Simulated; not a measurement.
**Energy ranking of Ta₂N structures**

All numbers below come from an electronic-structure code, DFT PBE, scalar-relativistic, plane waves, PAW. Settings: cutoff 420 eV, Γ-centred meshes spaced at most about 0.3 Å⁻¹, and about 0.25 Å⁻¹ or finer for metals (2π included), Gaussian smearing. No spin polarisation.

The zero of energy is the elements' standard structures at the same level (N₂ as a molecule); no fitted shifts are applied.

Temperature and zero-point effects are left out. Only the structures computed here compete, so a lower one can exist. These runs have no spin–orbit coupling, which can matter for Ta. A magnetic state wasn't ruled out in cells without spin, among them P-31m, P-3m1, I4/mmm.

Invented guesses and database cells were relaxed alike, and ends that match in structure were merged. ΔE counts from the first row. Coordination counts N atoms around Ta (those within 1.25 times the shortest such distance or 1.15 times the sum of covalent radii; the shortest distance is added where it is long for a bond; a slash parts the counts of unlike sites). The ends were matched against large subsets of the Crystallography Open Database and the Materials Project, so a missing match doesn't prove that a structure is unreported.

| # | reached from | type and space group | atoms | Å³/atom | coordination | ΔE (meV/atom) | gap on mesh (eV) | in databases |
| --- | --- | --- | --- | --- | --- | --- | --- | --- |
| 1 | a Materials Project cell | P-31m (No. 162) | 9 | 13.5 | Ta 3 | 0 | 0.00 | Materials Project |
| 2 | marcasite type (Pnnm) | anti-CaCl2, Pnnm (No. 58) | 6 | 13.4 | Ta 3 | 32 | 0.00 | no match |
| 3 | a Materials Project cell | anti-cadmium iodide, P-3m1 (No. 164) | 3 | 13.6 | Ta 3 | 113 | 0.00 | Materials Project |
| 4 | Th2Ag type (I4/mcm) | I4/mcm (No. 140) | 6 | 13.0 | Ta 4 | 650 | 0.00 | no match |
| 5 | cuprite type (Pn-3m) | cuprite, Pn-3m (No. 224) | 6 | 16.3 | Ta 2 | 728 | 0.00 | no match |
| 6 | Ti2Pd type (I4/mmm) | I4/mmm (No. 139) | 3 | 13.2 | Ta 4 | 767 | 0.00 | no match |
| 7 | random cell | P6/mmm (No. 191) | 6 | 18.1 | Ta 2/12 from 4.1 Å | 1347 | 0.00 | no match |
| 8 | random cell | Cmmm (No. 65) | 6 | 16.7 | Ta 2 | 1679 | 0.00 | no match |

The lowest: Space group P-31m (No. 162), trigonal, a = 5.314 Å, c = 4.955 Å. Around Ta lie 3 N at 2.15–2.17 Å and 12 Ta at 3.02–3.07 Å; around N on a site of symmetry 32 lie 6 Ta at 2.17 Å; N on a site of symmetry -3m is surrounded by 6 Ta at 2.15 Å. Its energy over the elements is −0.91 eV/atom. Whether it is stable depends on the other phases of the system, which aren't compared here. Materials Project cells can be hypothetical, and an observed structure of this formula, if there is one, may be missing.

```cif
data_structure
_symmetry_space_group_name_H-M 'P-31m'
_symmetry_Int_Tables_number 162
_cell_length_a 5.3141
_cell_length_b 5.3141
_cell_length_c 4.9555
_cell_angle_alpha 90.000
_cell_angle_beta 90.000
_cell_angle_gamma 120.000
_cell_volume 121.19
loop_
_atom_site_label
_atom_site_type_symbol
_atom_site_symmetry_multiplicity
_atom_site_Wyckoff_symbol
_atom_site_fract_x
_atom_site_fract_y
_atom_site_fract_z
_atom_site_occupancy
Ta1 Ta 6 k 0.66690 0.66690 0.75301 1
N1 N 2 d 0.66667 0.33333 0.50000 1
N2 N 1 a 0.00000 0.00000 0.00000 1
```

The second: Space group Pnnm (No. 58), orthorhombic, a = 4.930 Å, b = 5.437 Å, c = 3.011 Å. Around Ta lie 3 N at 2.17 Å and 12 Ta at 2.95–3.13 Å; around N lie 6 Ta at 2.17 Å. Counting N atoms around Ta, the first and the second both have Ta 3. Cells relaxed within their symmetry can be saddle points. Some structure types and database cells were kept out of the candidates from the start, so a known form may be missing.

The three lowest structures share one motif: nearly close-packed hexagonal Ta with N in half of the octahedral holes. They differ mainly in how N is arranged. All three avoid face-sharing octahedra, but the anti-cadmium iodide form crowds N into completely filled layers, where the octahedra share many edges. The two lower forms spread N over all layers, which probably reduces N–N repulsion and local strain and explains most of the 113 meV/atom penalty.

Leaving this motif costs far more, whether Ta has more or fewer N neighbours. Octahedral holes suit the small N atom and allow strong Ta 5d–N 2p bonding, while the remaining Ta d electrons keep the compound metallic. Neither density nor coordination number alone sets the order: the densest cell, I4/mcm, lies at 650 meV/atom, and I4/mmm with Ta 4 lies above cuprite with Ta 2.

The P-31m result fits the known hexagonal subnitride, whose N sublattice is often described as disordered. The small gap to Pnnm suggests that such disorder is accessible at synthesis temperatures, but two ordered arrangements don't fix an ordering temperature.
